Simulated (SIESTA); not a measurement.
HfTaNO3 under changes of volume

One of the cells (11.160 Å³/atom); the others are scaled copies at fixed shape and fractional positions:

```
Ta Hf O N
1.0
     3.52345    0.00000    0.00000
     0.00000    3.58959    0.00000
     0.00000    0.00000    5.29425
Ta Hf O N
1 1 3 1
Direct
  0.50000 0.50000 0.76067
  0.00000 0.00000 0.23807
  0.00000 0.50000 0.05921
  0.50000 0.00000 0.43836
  0.00000 0.50000 0.57461
  0.50000 0.00000 0.92908
```

The cell comes from a database or a generator and needn't be the stable form of this composition.

* Program: SIESTA 5.4.2
* Functional: PBEsol
* Potentials or basis: PseudoDojo 0.4 standard (PBEsol files)
* Basis: DZP (energy shift 0.003 Ry; two zetas on semicore shells)
* Grid cutoff: 800 Ry
* Energy shift: 0.003 Ry
* k mesh: 6 × 6 × 4
* Occupations: fermi-dirac, width 0.05 eV
* Spin: no spin polarisation

```csv
volume (Å³/atom),energy over the lowest point (meV/atom),pressure (GPa),gap on the mesh (eV),largest force (eV/Å)
10.490,?,?,?,?
10.714,6.44,7.7,1.74,0.514
10.937,0.00,1.7,1.71,0.353
11.160,1.43,-3.7,1.68,0.233
11.383,9.94,-8.5,1.64,0.128
11.606,24.83,-12.8,1.60,0.245
11.830,45.51,-16.8,1.57,0.384
```

What does the run at 10.490 Å³/atom give?

Energy over the lowest point 21.70 meV/atom; pressure 14.3 GPa; gap on the mesh 1.77 eV; largest force 0.689 eV/Å.

Worked out: A Birch-Murnaghan fit of order 3 (a polynomial in V^(-2/3)) to the other rows has its minimum at 11.01 Å³/atom with B0 = V·E''(V) = 270 GPa and B' = 4.3 at fixed shape and positions, which overstates the stiffness. It gives 21.76 meV/atom at 10.490 Å³/atom, against the run's 21.70, and -dE/dV = 14.4 GPa, against 14.3. A straight line through the other rows of the gap, of slope -1.76 eV per unit of ln V, extrapolates to 1.78 eV, against the run's 1.77.

Energies are extrapolated to zero smearing.

Caveats: short orbitals over semicore shells can move pressures by several GPa; spin-orbit coupling is left out, which moves the levels of the heavy elements; the basis of atomic orbitals isn't converged, which shifts pressures, moduli and gaps.

A mesh can miss the band edges.

Timing: 7 timed runs behind this (PBEsol single point; inputs of 6 atoms) took 2 to 2.1 min of wall time each (median 2.1 min), on one thread of Arm Neoverse V2. Launch command of the longest: `siesta < HfTaNO3.fdf > HfTaNO3.out 2>&1`. The hosts were shared with other jobs.
